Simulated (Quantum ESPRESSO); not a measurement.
**TiFe: equation of state with LDA**

The system is TiFe.

```xyz
2
Lattice="2.9760 0.0000 0.0000 0.0000 2.9760 0.0000 0.0000 0.0000 2.9760" Properties=species:S:1:pos:R:3 pbc="T T T"
Fe    0.0000    0.0000    0.0000
Ti    1.4880    1.4880    1.4880
```

* Program: Quantum ESPRESSO 7.5
* Task: equation of state
* Functional: LDA
* Potentials or basis: GBRV 1.5 LDA
* Cutoff: 762 eV
* Density cutoff: 6095 eV
* k mesh: 9 × 9 × 9
* Occupations: fermi-dirac, width 0.05 eV
* Spin: collinear spin, ferromagnetic start
* Starting moments: [3.0, 1.0] μB
* Form of the LDA correlation: PZ81
* Mixing beta: 0.3
* Most SCF iterations: 120
* SCF threshold: 4e-10 Ry

```
Equilibrium volume : 12.02 Å³/atom (rough: see the caveat)
Bulk modulus       : 226 GPa (rough)
```

Energy against volume, from the lowest point:
```
volume (Å³/atom)  energy (meV/atom)
          12.388               0.00
          12.651              13.81
          12.915              33.90
          13.179              59.51
          13.442              90.08
          13.706             125.12
          13.969             164.08
```

All runs of the series together: 5.1 min on 2 threads of Arm Neoverse V2 (shared host).

Caveat: the minimum lies near or beyond the end of the volumes run.
